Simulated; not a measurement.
Band alignment of van der Waals layers

Plane-wave DFT, PBE (D3 dispersion in the geometry where needed), scalar-relativistic PAW potentials, cutoff 420 eV, no spin-orbit coupling; no spin polarisation. Each layer was relaxed alone in vacuum; layers built from a prototype may never have been made or may have a lower form. Levels count down from the vacuum level.

```csv
layer,valence top (eV),conduction bottom (eV)
"CaF₂ (P-3m1 as a slab, built from a prototype)",8.84,1.71
GaSe (P-6m2 as a slab),5.83,3.78
SnS₂ (P-3m1 as a slab),6.77,5.19
ZrS₂ (P-3m1 as a slab),6.40,5.30
```

Q: Line the vacuum levels up. What type is each pair, where do electrons and holes collect, and what gap is left across the pair?

A:
```csv
pair,type,electrons,holes,highest valence top to lowest conduction bottom (eV)
CaF₂ / GaSe,I (straddling),GaSe,GaSe,2.05
CaF₂ / SnS₂,I (straddling),SnS₂,SnS₂,1.58
CaF₂ / ZrS₂,I (straddling),ZrS₂,ZrS₂,1.10
GaSe / SnS₂,II (staggered),SnS₂,GaSe,0.64
GaSe / ZrS₂,II (staggered),ZrS₂,GaSe,0.53
SnS₂ / ZrS₂,I (straddling),ZrS₂,ZrS₂,1.10
```

Electrons fall to the conduction band that lies deepest under vacuum, holes rise to the shallowest valence band. Type II parts the carriers (detectors, tunnel transistors once the gap left is small), type I gathers them (emitters), and in type III charge moves over until a dipole builds up, so the rule fails there. It holds best for weak coupling; no stack was computed, and quasiparticle corrections widen the gap of a free layer by about 1 eV or more, and by 2 eV or more in CaF₂.

Spin-orbit coupling, left out, can lift the valence top by a tenth of an eV or more in selenides, tellurides and layers of other heavy elements.

Cost: about 4.5 core-minutes for the runs cited, on Arm Neoverse V1, Intel Xeon 6975P-C (Granite Rapids) (shared hosts).